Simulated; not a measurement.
# CaCd2P2: a trial structure relaxed

Aim: relax CaCd2P2 from this start, structure reported for this formula (P-3m1, No. 164), and see where it ends.

Computed with an electronic-structure code (DFT PBE, scalar-relativistic, plane waves, PAW, unless a step's input says otherwise).

### 1 Starting point

Symmetry: P-3m1, No. 164, trigonal system. The conventional cell has a = 4.277 Å, b = 4.277 Å, c = 7.031 Å, α = 90.00°, β = 90.00°, γ = 120.00°. Ca (site symmetry -3m) has 6 P at 2.99 Å in its first shell of neighbours. Cd (site symmetry 3m) is surrounded by 4 P at 2.62 to 2.79 Å. P (site symmetry 3m) is surrounded by 4 Cd at 2.62 to 2.79 Å and 3 Ca at 2.99 Å.

Coordinates:

```cif
data_structure
_symmetry_space_group_name_H-M 'P 1'
_symmetry_Int_Tables_number 1
_cell_length_a 4.2770
_cell_length_b 4.2770
_cell_length_c 7.0310
_cell_angle_alpha 90.000
_cell_angle_beta 90.000
_cell_angle_gamma 120.000
_cell_volume 111.38
loop_
_atom_site_label
_atom_site_type_symbol
_atom_site_fract_x
_atom_site_fract_y
_atom_site_fract_z
_atom_site_occupancy
Ca1 Ca 0.00000 0.00000 0.00000 1
Cd1 Cd 0.33333 0.66667 0.63690 1
Cd2 Cd 0.66667 0.33333 0.36310 1
P1 P 0.33333 0.66667 0.24050 1
P2 P 0.66667 0.33333 0.75950 1
```

### 2 Probe: one point at the start

Input file input.yaml:

```yaml
crystal:
  lattice:
    - [4.2769997177, 0.0, 0.0]
    - [-2.1384998588, 3.7039904075, 0.0]
    - [0.0, 0.0, 7.031]
  atoms:
    - { symbol: Ca, position: [0.0, 0.0, 0.0] }
    - { symbol: Cd, position: [0.3333333333, 0.6666666667, 0.6369] }
    - { symbol: Cd, position: [0.6666666667, 0.3333333333, 0.3631] }
    - { symbol: P, position: [0.3333333333, 0.6666666667, 0.2405] }
    - { symbol: P, position: [0.6666666667, 0.3333333333, 0.7595] }
basis:
  ecutwfc: 420
kpoints:
  mp_grid: { grid: [6, 6, 4] }
hamiltonian:
  xc: pbe
scf:
  occupations: { method: gaussian, width: 0.1 }
  lower_state_search: "off"
output:
  forces: true
  stress: true
  eigenvalues: true
```

Started as:

```sh
dft run input.yaml --threads 1 --pin off --max-ram 2560MiB --backend cpu --events-out ev --progress --plain --runs-dir out
```

What it wrote (excerpt; [...] marks lines left out):

```text
[...]
SCF converged after 7 iterations
Free energy (F): -19840.071626 eV
[...]
E sigma→0 (E₀):  -19840.071626 eV
Fermi energy:    10.176247 eV
[...]
--- Forces (eV/Å), atoms counted from 1 ---
  atom   1  Ca    -0.00000000    -0.00000000    -0.00000000
  atom   2  Cd    -0.00000000     0.00000000     0.05716265
  atom   3  Cd     0.00000000     0.00000000    -0.05716265
  atom   4  P     -0.00000000     0.00000000    -0.12783666
  atom   5  P      0.00000000    -0.00000000     0.12783666
[...]
--- Stress (GPa, compression-positive) ---
        1.544711      -0.000000       0.000000
       -0.000000       1.544711      -0.000000
       -0.000000      -0.000000       1.213040
  P = ⅓ Tr σ = 1.4342 GPa (14.342 kbar)
--- Band table (eV; the first three rows and the last of 24) ---
[...]
```

Wall time 3.8 s (1 thread of Intel Xeon Platinum 8488C (Sapphire Rapids), shared host); peak memory 0.42 GiB.

From the probe: pressure 1.4 GPa, largest force 0.13 eV/Å, gap on this mesh 0.88 eV.

### 3 Relaxing cell and atoms

input.yaml, as its differences from that of step 2:

```diff
@@ -18,4 +18,3 @@
 scf:
-  occupations: { method: gaussian, width: 0.1 }
-  lower_state_search: "off"
+  occupations: { method: gaussian, width: 0.02 }
 output:
@@ -24 +23,10 @@
   eigenvalues: true
+  write_density: true
+  write_potential: true
+  elf: true
+  volumetric_format: npy
+relax:
+  adjacent_minimum: "off"
+  f_tol: 0.01
+  max_steps: 80
+  cell: { stress_tol: 0.05 }
```

Started as:

```sh
dft run input.yaml --threads 1 --pin off --max-ram 2560MiB --backend cpu --events-out ev --progress --plain --runs-dir out
```

What it wrote:

```text
Warning: RAYON_NUM_THREADS=1 ignored (pool sized by the plan → 1); use --threads N
Engine: dft, x86_64-unknown-linux-gnu
Pseudopotentials: kind: paw
Pseudopotential: Ca, paw, valence charge 10, recommended cutoff 420 eV (normal), Ca.paw
Pseudopotential: Cd, paw, valence charge 20, recommended cutoff 420 eV (normal), Cd.paw
Pseudopotential: P, paw, valence charge 5, recommended cutoff 420 eV (normal), P.paw
Functional definition: PBE
  parameter kappa = 0.804
  parameter beta = 0.06672455060314922
  exchange = pbe_x(kappa = kappa, mu = beta*pi^2/3)
  correlation = pbe_c(beta = beta)
Crystal: 5 atoms, lattice volume = 111.385 Å³
Basis set: ecut = 420 eV, 2177 PW (Γ), exchange–correlation on 60×60×96 points (8 copies of the dense FFT grid, shifted against one another)
Bands: 36, of which v1, the nominal top of the filled ones, is band 30 counted from 1 (29 counted from 0)
Symmetry: 12 space group operations
Space group: P-3m1 (ITA 164), of the structure as read, at distance tolerance 4.8e-5 Å
k-points: 24 of 144
Non-local potential: Ca, projectors of the file, l = 0: 3, l = 1: 2, l = 2: 2
Non-local potential: Cd, projectors of the file, l = 0: 3, l = 1: 2, l = 2: 2, l = 3: 1
Non-local potential: P, projectors of the file, l = 0: 2, l = 1: 2, l = 2: 2
PAW form: soft (Blöchl's): semilocal exchange-correlation on the pseudo side does not see the compensation charge
PAW one-centre angular grid: Ca, 110 points (default); XC on 64 Gauss nodes
PAW one-centre angular grid: Cd, 590 points (default); XC on 64 Gauss nodes
PAW one-centre angular grid: P, 110 points (default); XC on 64 Gauss nodes
Initial density: superposition of atomic densities (neutral atoms: chi_scale 0, normalization atom), corrected by the library's trained network
Initial wavefunctions: pseudopotential atomic-orbital guess
Functional: x = pbe(κ = 0.804, μ = 0.2195149727645171), c = pbe(β = 0.06672455060314922)
SCF iter   1: F=—  HF=-19840.072805 eV  |F-HF|=—  |Δ(HF+E_count)|=         —  Δρ=1.98e-3  dr2=9.58e-3  ethr=1.77e-3  ⟨swp⟩=10.0  Hψ=4229  notcnv=0
preconditioner: auto → Resta (q_TF=auto, 2.461 Å⁻¹)  ε∞=4.6  [insulator: Δε(μ)=0.859 eV  Ē_g=12.026 eV  σ=0.020 eV  W_gap=1.00  n_scr=22 (ndim 8)  ℏωp=22.8 eV  f_vac=0.021  D(μ)=0.00/eV (n_scr^D=0)  ε∞_Penn≈4.6]
SCF iter   2: F=—  HF=-19840.071696 eV  |F-HF|=—  |Δ(HF+E_count)|=   1.11e-3  Δρ=9.69e-4  dr2=1.33e-3  ethr=1.60e-5  ⟨swp⟩=2.6  Hψ=1602  notcnv=0  defer=35
SCF iter   3: F=—  HF=-19840.071585 eV  |F-HF|=—  |Δ(HF+E_count)|=   1.11e-4  Δρ=3.49e-4  dr2=1.57e-4  ethr=2.22e-6  ⟨swp⟩=2.0  Hψ=996  notcnv=0  defer=35
SCF iter   4: F=—  HF=-19840.071610 eV  |F-HF|=—  |Δ(HF+E_count)|=   2.44e-5  Δρ=1.17e-4  dr2=1.84e-5  ethr=2.62e-7  ⟨swp⟩=2.6  Hψ=1310  notcnv=0  defer=35
SCF iter   5: F=—  HF=-19840.071625 eV  |F-HF|=—  |Δ(HF+E_count)|=   1.59e-5  Δρ=3.99e-5  dr2=1.83e-6  ethr=3.06e-8  ⟨swp⟩=2.2  Hψ=1303  notcnv=0  defer=35
SCF iter   6: F=—  HF=-19840.071626 eV  |F-HF|=—  |Δ(HF+E_count)|=   4.17e-7  Δρ=1.17e-5  dr2=2.04e-7  ethr=3.05e-9  ⟨swp⟩=2.3  Hψ=1422  notcnv=0  defer=35
SCF iter   7: F=-19840.071626 eV  HF=-19840.071626 eV  |F-HF|=1.07e-8  |Δ(HF+E_count)|=   1.35e-7  Δρ=2.29e-6  dr2=9.97e-9  ethr=1.67e-10  ⟨swp⟩=14.3  Hψ=5850  notcnv=0
SCF 1 converged in 7 iterations: F = -19840.071626 eV  dr2 = 9.97e-9
relax step   1: F+E_penalty+E_count = -19840.07162603 eV  Δ(F+E_penalty+E_count) = +0.000e0 eV  max|allowed force component| = 1.278e-1 eV/Å  Δτ_max = 0.0000 Å  P = +1.434 GPa  Ω = 111.385 Å³  (7 SCF iters, dr2 threshold 1.00e-7 eV, accepted)
Crystal: 5 atoms, lattice volume = 114.709 Å³
Basis set: ecut = 420 eV, 2273 PW (Γ), exchange–correlation on 60×60×96 points (8 copies of the dense FFT grid, shifted against one another)
Initial density: handed on by an earlier stage of this run
Initial wavefunctions: those handed on with the density
iter 1 solved again at ethr=3.21e-5 eV; its pass at ethr=3.10e-3 eV (dr2=1.92e-2 eV) is discarded
SCF iter   1: F=—  HF=-19840.082839 eV  |F-HF|=—  |Δ(HF+E_count)|=         —  Δρ=2.26e-3  dr2=1.97e-2  ethr=3.21e-5  ⟨swp⟩=2.1  Hψ=4531  notcnv=0
preconditioner: auto → Resta (q_TF=auto, 2.449 Å⁻¹)  ε∞=4.5  [insulator: Δε(μ)=0.788 eV  Ē_g=11.938 eV  σ=0.020 eV  W_gap=1.00  n_scr=34 (ndim 8)  ℏωp=22.5 eV  f_vac=0.025  D(μ)=0.00/eV (n_scr^D=0)  ε∞_Penn≈4.5]
SCF iter   2: F=—  HF=-19840.078859 eV  |F-HF|=—  |Δ(HF+E_count)|=   3.98e-3  Δρ=8.68e-4  dr2=1.73e-3  ethr=3.21e-5  ⟨swp⟩=2.8  Hψ=1159  notcnv=0
SCF iter   3: F=—  HF=-19840.078584 eV  |F-HF|=—  |Δ(HF+E_count)|=   2.75e-4  Δρ=3.66e-4  dr2=1.94e-4  ethr=2.88e-6  ⟨swp⟩=2.1  Hψ=1096  notcnv=0
SCF iter   4: F=—  HF=-19840.078590 eV  |F-HF|=—  |Δ(HF+E_count)|=   6.23e-6  Δρ=1.25e-4  dr2=2.54e-5  ethr=3.23e-7  ⟨swp⟩=2.5  Hψ=1275  notcnv=0
SCF iter   5: F=—  HF=-19840.078599 eV  |F-HF|=—  |Δ(HF+E_count)|=   9.19e-6  Δρ=4.03e-5  dr2=2.44e-6  ethr=4.23e-8  ⟨swp⟩=2.0  Hψ=1243  notcnv=0
SCF iter   6: F=-19840.078603 eV  HF=-19840.078603 eV  |F-HF|=2.09e-7  |Δ(HF+E_count)|=   3.14e-6  Δρ=9.35e-6  dr2=1.45e-7  ethr=8.33e-10  ⟨swp⟩=12.7  Hψ=6391  notcnv=0
SCF 2 converged in 6 iterations: F = -19840.078603 eV  dr2 = 1.45e-7
relax step   2: F+E_penalty+E_count = -19840.07860279 eV  Δ(F+E_penalty+E_count) = -6.977e-3 eV  max|allowed force component| = 8.353e-2 eV/Å  Δτ_max = 0.0364 Å  P = -0.603 GPa  Ω = 114.709 Å³  energy of the carried Pulay correction = -7.433e-4 eV  (6 SCF iters, dr2 threshold 5.00e-7 eV, accepted)
Crystal: 5 atoms, lattice volume = 113.801 Å³
Basis set: ecut = 420 eV, 2237 PW (Γ), exchange–correlation on 60×60×96 points (8 copies of the dense FFT grid, shifted against one another)
iter 1 solved again at ethr=2.03e-6 eV; its pass at ethr=3.10e-3 eV (dr2=1.22e-3 eV) is discarded
SCF iter   1: F=—  HF=-19840.083685 eV  |F-HF|=—  |Δ(HF+E_count)|=         —  Δρ=7.92e-4  dr2=1.14e-3  ethr=2.03e-6  ⟨swp⟩=2.3  Hψ=4448  notcnv=0
preconditioner: auto → Resta (q_TF=auto, 2.452 Å⁻¹)  ε∞=4.6  [insulator: Δε(μ)=0.822 eV  Ē_g=11.916 eV  σ=0.020 eV  W_gap=1.00  n_scr=34 (ndim 8)  ℏωp=22.6 eV  f_vac=0.021  D(μ)=0.00/eV (n_scr^D=0)  ε∞_Penn≈4.6]
SCF iter   2: F=—  HF=-19840.083480 eV  |F-HF|=—  |Δ(HF+E_count)|=   2.05e-4  Δρ=3.74e-4  dr2=1.55e-4  ethr=1.90e-6  ⟨swp⟩=2.3  Hψ=1086  notcnv=0
SCF iter   3: F=—  HF=-19840.083461 eV  |F-HF|=—  |Δ(HF+E_count)|=   1.94e-5  Δρ=1.41e-4  dr2=2.49e-5  ethr=2.59e-7  ⟨swp⟩=2.0  Hψ=1022  notcnv=0
SCF iter   4: F=—  HF=-19840.083464 eV  |F-HF|=—  |Δ(HF+E_count)|=   3.11e-6  Δρ=4.52e-5  dr2=2.85e-6  ethr=4.15e-8  ⟨swp⟩=2.0  Hψ=1287  notcnv=0
SCF iter   5: F=-19840.083465 eV  HF=-19840.083464 eV  |F-HF|=2.54e-7  |Δ(HF+E_count)|=   4.82e-7  Δρ=1.40e-5  dr2=2.26e-7  ethr=8.33e-10  ⟨swp⟩=12.0  Hψ=6253  notcnv=0
SCF 3 converged in 5 iterations: F = -19840.083465 eV  dr2 = 2.26e-7
relax step   3: F+E_penalty+E_count = -19840.08346466 eV  Δ(F+E_penalty+E_count) = -4.862e-3 eV  max|allowed force component| = 1.590e-2 eV/Å  Δτ_max = 0.0188 Å  P = -0.028 GPa  Ω = 113.801 Å³  energy of the carried Pulay correction = -5.423e-4 eV  (5 SCF iters, dr2 threshold 5.00e-7 eV, accepted)
Crystal: 5 atoms, lattice volume = 113.674 Å³
iter 1 solved again at ethr=1.03e-7 eV; its pass at ethr=3.10e-3 eV (dr2=6.16e-5 eV) is discarded
SCF iter   1: F=—  HF=-19840.083578 eV  |F-HF|=—  |Δ(HF+E_count)|=         —  Δρ=9.78e-5  dr2=5.94e-5  ethr=1.03e-7  ⟨swp⟩=2.9  Hψ=4225  notcnv=0
preconditioner: auto → Resta (q_TF=auto, 2.453 Å⁻¹)  ε∞=4.6  [insulator: Δε(μ)=0.820 eV  Ē_g=11.926 eV  σ=0.020 eV  W_gap=1.00  n_scr=34 (ndim 8)  ℏωp=22.6 eV  f_vac=0.021  D(μ)=0.00/eV (n_scr^D=0)  ε∞_Penn≈4.6]
SCF iter   2: F=—  HF=-19840.083577 eV  |F-HF|=—  |Δ(HF+E_count)|=   1.04e-6  Δρ=4.12e-5  dr2=5.95e-6  ethr=9.90e-8  ⟨swp⟩=2.0  Hψ=968  notcnv=0
SCF iter   3: F=—  HF=-19840.083564 eV  |F-HF|=—  |Δ(HF+E_count)|=   1.22e-5  Δρ=1.70e-5  dr2=5.50e-7  ethr=9.91e-9  ⟨swp⟩=2.0  Hψ=987  notcnv=0
SCF iter   4: F=—  HF=-19840.083564 eV  |F-HF|=—  |Δ(HF+E_count)|=   3.61e-8  Δρ=7.84e-6  dr2=9.94e-8  ethr=9.17e-10  ⟨swp⟩=2.0  Hψ=1251  notcnv=0
SCF iter   5: F=-19840.083564 eV  HF=-19840.083564 eV  |F-HF|=1.22e-8  |Δ(HF+E_count)|=   3.76e-8  Δρ=2.46e-6  dr2=1.16e-8  ethr=2.79e-11  ⟨swp⟩=8.6  Hψ=5821  notcnv=0
SCF 4 converged in 5 iterations: F = -19840.083564 eV  dr2 = 1.16e-8
relax step   4: F+E_penalty+E_count = -19840.08356441 eV  Δ(F+E_penalty+E_count) = -9.975e-5 eV  max|allowed force component| = 7.404e-3 eV/Å  Δτ_max = 0.0020 Å  P = +0.027 GPa  Ω = 113.674 Å³  energy of the carried Pulay correction = -5.141e-4 eV  (5 SCF iters, dr2 threshold 1.67e-8 eV, accepted)
Initial wavefunctions: pseudopotential atomic-orbital guess (no wavefunctions were taken with the density)
iter 1 solved again at ethr=2.15e-7 eV; its pass at ethr=3.10e-3 eV (dr2=1.29e-4 eV) is discarded
SCF iter   1: F=—  HF=-19840.084075 eV  |F-HF|=—  |Δ(HF+E_count)|=         —  Δρ=4.03e-5  dr2=3.18e-7  ethr=2.15e-7  ⟨swp⟩=3.5  Hψ=6543  notcnv=0
preconditioner: auto → Resta (q_TF=auto, 2.453 Å⁻¹)  ε∞=4.6  [insulator: Δε(μ)=0.820 eV  Ē_g=11.929 eV  σ=0.020 eV  W_gap=1.00  n_scr=34 (ndim 8)  ℏωp=22.6 eV  f_vac=0.021  D(μ)=0.00/eV (n_scr^D=0)  ε∞_Penn≈4.6]
SCF iter   2: F=—  HF=-19840.084070 eV  |F-HF|=—  |Δ(HF+E_count)|=   4.85e-6  Δρ=1.90e-5  dr2=9.00e-8  ethr=5.30e-10  ⟨swp⟩=2.8  Hψ=1574  notcnv=0
SCF iter   3: F=—  HF=-19840.084070 eV  |F-HF|=—  |Δ(HF+E_count)|=   1.88e-7  Δρ=5.14e-6  dr2=7.86e-9  ethr=1.50e-10  ⟨swp⟩=2.0  Hψ=1200  notcnv=0
SCF iter   4: F=—  HF=-19840.084070 eV  |F-HF|=—  |Δ(HF+E_count)|=   1.30e-8  Δρ=6.53e-7  dr2=7.65e-10  ethr=1.31e-11  ⟨swp⟩=2.0  Hψ=1285  notcnv=0
SCF iter   5: F=—  HF=-19840.084070 eV  |F-HF|=—  |Δ(HF+E_count)|=   1.01e-9  Δρ=2.38e-7  dr2=1.62e-10  ethr=1.27e-12  ⟨swp⟩=2.0  Hψ=1227  notcnv=0
SCF iter   6: F=-19840.084070 eV  HF=-19840.084070 eV  |F-HF|=3.64e-12  |Δ(HF+E_count)|=  2.47e-10  Δρ=7.98e-8  dr2=9.58e-12  ethr=1.00e-12  ⟨swp⟩=7.7  Hψ=4188  notcnv=0
SCF 5 converged in 6 iterations: F = -19840.084070 eV  dr2 = 9.58e-12
relax step   5: F+E_penalty+E_count = -19840.08407005 eV  Δ(F+E_penalty+E_count) = -5.056e-4 eV  max|allowed force component| = 7.400e-3 eV/Å  Δτ_max = 0.0000 Å  P = +0.028 GPa  Ω = 113.674 Å³  stress off target by 4.23e-2 GPa  SCF on the basis re-selected at this cell (its energy is not comparable with the rows above)  (6 SCF iters)
basis re-selected at this cell: Δ(F+E_penalty+E_count) = -5.056e-4 eV, ΔP = +0.000 GPa vs the last step (what re-selecting the basis moved, of the pressure what is left beyond the Pulay correction that the steps carried, after the strain that the cell walked since its last selection, with what the two solves' SCF thresholds leave and, on support functions, any second-order correction that the steps lacked; it is no measure of the basis error at this ecutwfc). This SCF's stress stands 4.23e-2 GPa from its target on what of the cell is left free (relax.cell.stress_tol is 5.00e-2 GPa) and its largest allowed force component is 7.40e-3 eV/Å (relax.f_tol is 1.00e-2 eV/Å): within both
SCF converged after 6 iterations
Free energy (F): -19840.084070 eV
Harris-Foulkes:  -19840.084070 eV  (|F-HF|=3.64e-12)
Internal energy: -19840.084070 eV  (E = F + TS)
E sigma→0 (E₀):  -19840.084070 eV
Fermi energy:    9.834084 eV
--- Per-component energies (eV) ---
  E_band       = -1060.496271
  E_kinetic    = 1426.501997
  E_local      = -8765.473283  (includes V_loc(G=0)·N_el)
  E_nonlocal   = 196.815666
  E_hartree    = 3988.117852
  E_xc         = -614.760457
  E_vxc        = -737.457454  (∫ρ·V_xc dr)
  E_paw        = -10161.937813  (= ΣΔE_a)
  E_vpaw       = -1157.118663  (= ΣTr[D̂ρ^β])
  E_aug_tail   = 0.000026  (compensation charges beyond the density's cutoff)
  E_ewald      = -5909.348057
  E_smearing   = -0.000000  (= −TS)
  E_closure    = -0.000000  (closes the sum)
  Σ components = -19840.084070   (vs F -19840.084070, Δ=0.00e0)
--- Forces (eV/Å), atoms counted from 1 ---
  atom   1  Ca     0.00000000     0.00000000     0.00000000
  atom   2  Cd     0.00000000     0.00000000    -0.00740022
  atom   3  Cd    -0.00000000    -0.00000000     0.00740022
  atom   4  P      0.00000000     0.00000000    -0.00209435
  atom   5  P     -0.00000000    -0.00000000     0.00209435
  max |Σ_I F_I| component: 3.70e-17 eV/Å
--- Stress (GPa, compression-positive) ---
        0.042261      -0.000000       0.000000
       -0.000000       0.042261      -0.000000
        0.000000      -0.000000      -0.001492
  P = ⅓ Tr σ = 0.0277 GPa (0.277 kbar)
--- Band table (eV; the first three rows and the last of 24) ---
  k-point 0: bands = ["-93.1018", "-93.1007", "-54.1709", "-54.1630", "-54.1620", "-54.1620", "-54.1560", "-54.1560", "-31.4556", "-12.5169", "-12.4439", "-12.4439", "-1.5202", "-0.9529", "0.5841", "0.5841", "0.6156", "0.6156", "0.9414", "0.9414", "1.1050", "1.2665", "1.2665", "1.3450", "4.6121", "8.2476", "8.2476", "9.3314", "9.4238", "9.4238", "10.2440", "10.5288", "11.9544", "12.1553", "12.1553", "13.2131"]
  k-point 1: bands = ["-93.1018", "-93.1007", "-54.1709", "-54.1630", "-54.1620", "-54.1620", "-54.1560", "-54.1560", "-31.4556", "-12.5170", "-12.4439", "-12.4439", "-1.4248", "-1.0162", "0.5805", "0.5805", "0.6176", "0.6176", "0.9456", "0.9456", "1.0696", "1.1909", "1.2634", "1.2634", "5.0790", "8.3632", "8.3710", "8.3710", "9.2093", "9.2093", "10.4485", "11.1046", "12.2348", "12.2348", "12.2684", "13.2943"]
  k-point 2: bands = ["-93.1018", "-93.1007", "-54.1709", "-54.1630", "-54.1620", "-54.1620", "-54.1560", "-54.1560", "-31.4556", "-12.5171", "-12.4439", "-12.4439", "-1.2179", "-1.1907", "0.5770", "0.5770", "0.6197", "0.6197", "0.9497", "0.9497", "0.9548", "1.1383", "1.2602", "1.2602", "5.6846", "7.5678", "8.6051", "8.6051", "8.8940", "8.8940", "10.5106", "11.2787", "12.2452", "12.2452", "13.4341", "13.5369"]
  k-point 23: bands = ["-93.1012", "-93.1012", "-54.1689", "-54.1689", "-54.1630", "-54.1572", "-54.1572", "-54.1553", "-31.4525", "-12.5035", "-12.4802", "-12.4802", "-0.8582", "-0.8582", "0.6670", "0.7984", "0.8295", "0.8295", "0.9233", "1.0130", "1.0130", "1.1585", "1.8280", "1.8280", "4.8262", "4.8262", "6.1239", "6.8241", "7.9784", "7.9784", "11.6177", "11.6177", "13.0159", "13.3544", "13.3544", "13.7186"]
--- Relaxed structure (4 steps of the walk, 4 accepted, 1 SCFs on fresh bases) ---
  F+E_penalty+E_count = -19840.08407005 eV   max|allowed force component| = 7.400e-3 eV/Å   (the final SCF, on the basis selected at the relaxed cell)
  cell:  # Å, volume = 113.6740 Å³
    - [4.311611835164996, -2.9101170947114627e-11, 1.3163315624263533e-29]
    - [-2.155805917557296, 3.7339653805250808, 1.6893592880194463e-18]
    - [4.3286048382066405e-29, 3.206780754628528e-18, 7.060753154729719]
  atoms:
    - { symbol: Ca, position: [-1.7365228308436404e-34, 4.3330069565380787e-35, 1.278292287556123e-34] }
    - { symbol: Cd, position: [0.33333333333333337, 0.6666666666666666, 0.6391221590050041] }
    - { symbol: Cd, position: [0.6666666666666665, 0.3333333333333333, 0.3608778409949959] }
    - { symbol: P, position: [0.33333333333333337, 0.6666666666666666, 0.2392297282263144] }
    - { symbol: P, position: [0.6666666666666665, 0.3333333333333333, 0.7607702717736856] }
```

Wall time 27 s (1 thread of Intel Xeon Platinum 8488C (Sapphire Rapids), shared host); peak memory 0.45 GiB.

Relaxation path:

| step | energy from step 1 (eV/cell) | largest force component (eV/Å) | pressure (GPa) | volume (Å³) |
| --- | --- | --- | --- | --- |
| 1 | 0.0000 | 0.1278 | 1.43 | 111.38 |
| 2 | -0.0070 | 0.0835 | -0.60 | 114.71 |
| 3 | -0.0118 | 0.0159 | -0.03 | 113.80 |
| 4 | -0.0119 | 0.0074 | 0.03 | 113.67 |
| 5 | -0.0124 | 0.0074 | 0.03 | 113.67 |

Step 1 is the start. Step 5 repeats the geometry before it on a plane-wave basis chosen anew for that cell, so its energy need not be comparable with the rows above.

|  | before | after | change |
| --- | --- | --- | --- |
| a (Å) | 4.277 | 4.312 | +0.8 % |
| b (Å) | 4.277 | 4.312 | +0.8 % |
| c (Å) | 7.031 | 7.061 | +0.4 % |
| volume (Å³/atom) | 22.28 | 22.73 | +2.1 % |
| shortest distance (Å) | 2.615 | 2.633 | +0.7 % |
| space group (0.01 Å) | P-3m1 | P-3m1 | same |

The run keeps the 12 symmetry operations of the start, so it could not have lowered the symmetry.

Density in a lattice plane of the grid's cell (edges 4.31 and 7.06 Å, at 0.333 of the third edge), which holds Cd and P.

Ten even steps from ' ' (0.04 e/Å³) to '@' (22.70 e/Å³):
```
                            
                            
                            
                            
                            
                            
                            
                            
                            
                            
                ..::..      
                ==##**::    
              ..++@@%%--    
                ::====..    
                            
                            
                            
                            
                            
                            
```
Columns run along the first of these edges and rows up along the second, over one cell in 14 and 20 even steps from the bottom left corner. Atoms in the plane (fractional): Cd at (0.67, 0.36), P at (0.67, 0.76).

ELF in the same plane.

Ten even steps from ' ' (0.00) to '@' (0.86):
```
            --**%%%%%%##++::
::        --##@@@@@@@@@@%%**
++..  ..::**@@@@@@%%%%@@@@%%
**--....--##@@@@==  ..**@@@@
++::::::--**@@@@::    ==@@%%
==::..::::++%%@@**::--##@@##
::::::::::--**%%@@%%%%@@%%++
::..::::..::==**########**--
............::::::::::::::::
................::::::......
..............--==++++==::..
::::----::::::==**%%%%++--::
::==++++==::::==##@@@@**--::
==**####++--::--++##**++--::
++##%%%%##==::::--====--::::
**##%%%%##++--::::::::::::--
++++****++==--..........::--
::::::::::::....        ....
                  ....      
              ::--====--..  
```
Columns run along the first of these edges and rows up along the second, over one cell in 14 and 20 even steps from the bottom left corner. Atoms in the plane (fractional): Cd at (0.67, 0.36), P at (0.67, 0.76).

Both are smooth fields of the valence electrons: close to the nuclei they are not physical.

Outside the cores ELF peaks at 0.87 beside P, off the lines to its neighbours, 1.0 Å from P; 0.85 on the P–Cd line, 0.9 Å from P.

### 4 Results

Formation energies count from the elements, computed with the same settings in runs not shown here.

```
                          quantity                                                                       value
                              cell  a = 4.312 Å, b = 4.312 Å, c = 7.061 Å, α = 90.00°, β = 90.00°, γ = 120.00°
                       space group                                                             P-3m1 (No. 164)
                            volume                                                               22.73 Å³/atom
                   gap on the mesh                                                                     0.82 eV
formation energy from the elements                                                              -0.594 eV/atom
```

**Reading.** The space group stayed P-3m1, and from the first guess the volume went from 22.28 to 22.73 Å³/atom. With -0.59 eV/atom it lies under the elements, which doesn't yet make it stable against other compounds of them.

The gaps are Kohn-Sham values of a semilocal functional, not quasiparticle or optical gaps. Such gaps usually fall short of the measured ones.
